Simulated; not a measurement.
Magnetovolume behaviour of GdAg (Pm-3m)

The reference geometry is a structure as deposited in COD; nothing is relaxed.

Common settings: PBE, 9×9×9 k mesh, Fermi–Dirac smearing of 0.1 eV. PAW means the program on its default frozen-core files; LAPW is all-electron LAPW. Site moments are integrated in spheres about the atoms, whose radii differ between the methods.

Input of the first run:

```yaml
crystal:
  lattice:
    - [3.653, 0.0, 0.0]
    - [0.0, 3.653, 0.0]
    - [0.0, 0.0, 3.653]
  atoms:
    - { symbol: Gd, position: [0.5, 0.5, 0.5], spin: 7.0 }
    - { symbol: Ag, position: [0.0, 0.0, 0.0] }
magnetization:
  spin_polarized: true
kpoints:
  mp_grid: { grid: [9, 9, 9] }
scf:
  occupations: { method: fermi_dirac, width: 0.1 }
hamiltonian:
  xc: pbe
  pseudopotentials: { kind: paw }
output:
  forces: true
  stress: true
  eigenvalues: true
  populations: true
```

Command: `dft run input.yaml --threads 1 --pin off --max-ram 3072MiB --backend cpu --events-out ev --progress --plain --runs-dir out`

The input for «volume scaled by 0.9» by LAPW differs from it in these lines, output keys apart:

```diff
-    - [3.653, 0.0, 0.0]
-    - [0.0, 3.653, 0.0]
-    - [0.0, 0.0, 3.653]
+    - [3.526932722, 0.0, 0.0]
+    - [0.0, 3.526932722, 0.0]
+    - [0.0, 0.0, 3.526932722]
-  pseudopotentials: { kind: paw }
+  pseudopotentials: { kind: all_electron, lapw: { basis_error: 0.0005 } }
```

The cell shown is scaled evenly to other volumes, and every spin-polarised run starts from the same moments.

The search for lower states is left at its default.

```json
{"V/V₀": "0.72", "Å³/atom": "17.55", "M PAW (μB/cell)": "7.35", "M LAPW (μB/cell)": "7.35", "largest site moment, PAW (μB)": "7.03", "P PAW (GPa)": "45.8", "P LAPW (GPa)": "45.8", "F − F(unpolarised), PAW (meV/atom)": "?"}
{"V/V₀": "0.8", "Å³/atom": "19.50", "M PAW (μB/cell)": "7.28", "M LAPW (μB/cell)": "7.28", "largest site moment, PAW (μB)": "7.03", "P PAW (GPa)": "25.6", "P LAPW (GPa)": "25.6", "F − F(unpolarised), PAW (meV/atom)": "?"}
{"V/V₀": "0.85", "Å³/atom": "20.72", "M PAW (μB/cell)": "7.24", "M LAPW (μB/cell)": "–", "largest site moment, PAW (μB)": "7.02", "P PAW (GPa)": "?", "P LAPW (GPa)": "–", "F − F(unpolarised), PAW (meV/atom)": "-3467"}
{"V/V₀": "0.9", "Å³/atom": "21.94", "M PAW (μB/cell)": "7.20", "M LAPW (μB/cell)": "7.20", "largest site moment, PAW (μB)": "7.00", "P PAW (GPa)": "10.5", "P LAPW (GPa)": "10.5", "F − F(unpolarised), PAW (meV/atom)": "-3481"}
{"V/V₀": "0.95", "Å³/atom": "23.15", "M PAW (μB/cell)": "7.17", "M LAPW (μB/cell)": "–", "largest site moment, PAW (μB)": "6.99", "P PAW (GPa)": "5.6", "P LAPW (GPa)": "–", "F − F(unpolarised), PAW (meV/atom)": "-3488"}
{"V/V₀": "1", "Å³/atom": "24.37", "M PAW (μB/cell)": "7.15", "M LAPW (μB/cell)": "7.15", "largest site moment, PAW (μB)": "6.98", "P PAW (GPa)": "1.8", "P LAPW (GPa)": "1.8", "F − F(unpolarised), PAW (meV/atom)": "-3489"}
{"V/V₀": "1.05", "Å³/atom": "25.59", "M PAW (μB/cell)": "7.13", "M LAPW (μB/cell)": "7.13", "largest site moment, PAW (μB)": "6.97", "P PAW (GPa)": "-1.0", "P LAPW (GPa)": "-1.0", "F − F(unpolarised), PAW (meV/atom)": "-3487"}
{"V/V₀": "1.1", "Å³/atom": "26.81", "M PAW (μB/cell)": "7.12", "M LAPW (μB/cell)": "7.11", "largest site moment, PAW (μB)": "6.96", "P PAW (GPa)": "-3.2", "P LAPW (GPa)": "-3.1", "F − F(unpolarised), PAW (meV/atom)": "-3481"}
{"V/V₀": "1.18", "Å³/atom": "28.76", "M PAW (μB/cell)": "7.10", "M LAPW (μB/cell)": "–", "largest site moment, PAW (μB)": "6.94", "P PAW (GPa)": "-5.6", "P LAPW (GPa)": "–", "F − F(unpolarised), PAW (meV/atom)": "-3467"}
```

Fill in "P PAW (GPa)" for the row "0.85".

17.0.

What belongs in the row "0.72", column "F − F(unpolarised), PAW (meV/atom)"?

-3381.

What belongs in the row "0.8", column "F − F(unpolarised), PAW (meV/atom)"?

-3444.

The moments survive down to the smallest volume, V/V₀ = 0.72 at 46 GPa, where the largest is 7.03 μB.

How fast does the largest site moment change with volume about V₀?

d ln m/d ln V ≈ ln(6.968/6.993)/ln(1.05/0.95) = -0.04. A value this small marks a localised or saturated moment.

Fit a third-order Birch–Murnaghan equation to the PAW pressures of the magnetic runs between 0.85 and 1.11 V₀. What are the zero-pressure volume and bulk modulus?

V = 25.13 Å³/atom (1.031 V₀), B = 57 GPa, B′ = 4.6, with a worst miss of 0.01 GPa. Cell shape and inner coordinates are held, so these aren't the relaxed crystal's values unless symmetry fixes them.

Without U a semilocal functional puts the f levels too near the Fermi level, which can change moments and the order of magnetic states; site and cell moments are spin moments.  Spin–orbit coupling is left out although heavy atoms are present. With open f shells a run can end in a state that isn't the lowest. None of this fixes the real material's magnetic order: only patterns that fit the cell were computed, at zero temperature, with a functional that can overstate moments.

Cost: 24 timed runs behind this (inputs of 2 atoms) took 2.4 to 53 s of wall time each (median 8.5 s), on one thread of Arm Neoverse V1. The hosts were shared, so the times are rough. The program was a development build.
